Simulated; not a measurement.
YbNi2:

```xyz
6
Lattice="0.0000 3.5495 3.5495 3.5495 0.0000 3.5495 3.5495 3.5495 0.0000" Properties=species:S:1:pos:R:3 pbc="T T T"
Yb    5.3243    5.3243    5.3243
Yb    3.5495    3.5495    3.5495
Ni    2.6621    0.8874    2.6621
Ni    2.6621    2.6621    0.8874
Ni    0.8874    2.6621    2.6621
Ni    0.8874    0.8874    0.8874
```

| Item | Value |
| --- | --- |
| Program | unnamed code |
| Task | relaxation of cell and atoms |
| Functional | PBEsol |
| Potentials or basis | built-in PAW |
| Cutoff | 420 eV (not typed: the program's choice for these potentials) |
| k mesh | 7 × 7 × 7 |
| Occupations | fermi-dirac, width 0.05 eV |
| Spin | collinear spin, ferromagnetic start |
| Starting moments | [1.0, 1.0, 1.0, 1.0, 1.0, 1.0] μB |

At the start: volume 14.91 Å³/atom.

Problem. How do energy, volume and symmetry change on relaxing?

Solution. It ends after 4 steps and the volume is 14.30 Å³/atom (-4.1 %); space group Fd-3m (No. 227, to 0.05 Å); moment 0.00 μB per cell.

Step by step:
```tsv
step	energy change (eV)	largest force (eV/Å)	volume (Å³)
1	0.0000	0.0000	89.44
2	-0.0565	0.0000	85.99
3	-0.0567	0.0000	85.80
4	-0.0557	0.0000	85.80
```

Final structure:
```
Yb Ni
1.0
     0.00000    3.50067    3.50067
     3.50067    0.00000    3.50067
     3.50067    3.50067    0.00000
Yb Ni
2 4
Direct
  0.75000 0.75000 0.75000
  0.50000 0.50000 0.50000
  0.12500 0.62500 0.12500
  0.12500 0.12500 0.62500
  0.62500 0.12500 0.12500
  0.12500 0.12500 0.12500
```

Caveat: the plane-wave basis is chosen anew once the cell has moved, so the energies of steps on either side of that aren't comparable; without U or exact exchange the f levels are misplaced, which can close gaps and shift moments and volumes; the PAW data sets come from PBE, with cores solved anew for the run's functional, which leaves a small shift of forces and pressure; the starting moments weren't kept.

Cost: the PBEsol cell relaxation behind this (6 atoms in its input) took 2.8 min of wall time on 2 threads of Intel Xeon at 2.5 GHz (Skylake/Cascade Lake), with a peak memory of 0.61 GiB. The command was `dft run input.yaml --threads 2 --pin off --max-ram 5632MiB --backend cpu --events-out ev --progress --plain --runs-dir out`. The host was shared with other jobs. The program was a development build.
